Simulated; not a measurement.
The system is Cd2SeS.

```
CELL_PARAMETERS angstrom
4.29765 0.00000 0.00000
-2.14883 3.72188 0.00000
0.00000 0.00000 7.00787
ATOMIC_POSITIONS crystal
Cd 0.33333 0.66667 0.00964
Cd 0.00000 0.00000 0.49023
Se 0.33333 0.66667 0.62575
S 0.00000 0.00000 0.12238
```

The cell comes from a database or a generator and needn't be the stable form of this composition.

- Program: an electronic-structure code
- Task: single point
- Functional: PBE
- Potentials or basis: built-in PAW
- Cutoff: 420 eV (not typed: the program's choice for these potentials)
- k mesh: 7 × 7 × 4
- Occupations: fermi-dirac, width 0.05 eV
- Spin: no spin polarisation

On this cell: pressure -0.3 GPa; largest force 0.041 eV/Å; band gap on the k mesh 0.68 eV, direct.

The same run follows on a disturbed copy (atoms moved at random, drawn with an rms of 0.05 Å):

```
Cd Se S
1.0
     4.29765    0.00000    0.00000
    -2.14883    3.72188    0.00000
     0.00000    0.00000    7.00787
Cd Se S
2 1 1
Cartesian
  -0.0287 2.4756 0.0868
  -0.0162 0.0098 3.4753
  0.0503 2.4690 4.3747
  0.0440 -0.0182 0.8494
```

What changes?

The energy moves by +7.7 meV/atom; pressure -0.1 GPa; largest force 0.435 eV/Å; band gap on the k mesh 0.69 eV, direct.

Forces in eV/Å, atoms in the order of the input:
```
Cd   0.298 -0.082 -0.058
Cd   0.319 -0.084 -0.283
Se  -0.317  0.077  0.189
S   -0.300  0.089  0.153
```

Stress tensor (GPa, compression positive):
```
 0.15  0.14 -0.59
 0.14  0.24  0.16
-0.59  0.16 -0.80
```

Caveats: odd divisions of the mesh miss points on the zone boundary, where band edges often lie, so the gap on the mesh can be too wide.

Run times: of two timed runs behind this (PBE single point; inputs of 4 atoms), the shorter took 4.6 s of wall time and the longer 13 s, on 2 threads of Intel Xeon Platinum 8488C (Sapphire Rapids). Launch command: `dft run input.yaml --threads 2 --pin off --max-ram 5120MiB --backend cpu --events-out ev --progress --plain --runs-dir out`. The hosts were shared, so the times are rough. The program was a development build.
